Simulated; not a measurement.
Crystal: EuF2.

```
CELL_PARAMETERS angstrom
0.00000 2.89800 2.89800
2.89800 0.00000 2.89800
2.89800 2.89800 0.00000
ATOMIC_POSITIONS crystal
Eu 0.00000 0.00000 0.00000
F 0.75000 0.75000 0.75000
F 0.25000 0.25000 0.25000
```

Base run:

```yaml
Program: an electronic-structure code
Functional: PBEsol
Potentials_or_basis: built-in PAW
Cutoff: "420 eV (not typed: the program's choice for these potentials)"
k_mesh: 8 × 8 × 8
Occupations: fermi-dirac, width 0.05 eV
Spin: collinear spin, ferromagnetic start
Starting_moments: "[7.0, 0.0, 0.0] μB"
Hubbard_terms: Eu f U = 1 eV
```

Its results: band gap on the k mesh none (metal or under the smearing width); pressure -1.0 GPa; net moment 7.00 μB per cell; site moments Eu +6.74; F -0.00 μB.

Q: After a change of settings the same cell gave: band gap on the k mesh 0.89 eV, indirect (least direct gap 1.01 eV); pressure -0.5 GPa; net moment 7.00 μB per cell; site moments Eu +6.75; F -0.00 μB. Which change was it?
A. hubbard terms from Eu f U = 1 eV to Eu f U = 3 eV
B. hubbard terms from Eu f U = 1 eV to none; hubbard projectors from ortho-atomic (the default) to none
C. hubbard terms from Eu f U = 1 eV to Eu f U = 8 eV

A: A.

Caveats: the magnetic or orbital state may not be the lowest; spin-orbit coupling is left out, which moves the levels of the heavy elements; a cell with one magnetic atom can't hold antiferromagnetic order, which such compounds often take; the PAW data sets come from PBE, with cores solved anew for the run's functional, which leaves a small shift of forces and pressure.

Wall-clock times with 3 atoms in the input: PBEsol band structure, 5.9 s; PBEsol+U band structure (7 runs), 5.5 to 11 s each. They ran on 2 threads of Intel Xeon Platinum 8488C (Sapphire Rapids). Launch command: `dft run input.yaml --threads 2 --pin off --max-ram 5632MiB --backend cpu --events-out ev --progress --plain --runs-dir out`. This isn't a like-for-like benchmark. The hosts were shared with other jobs. The program was a development build.
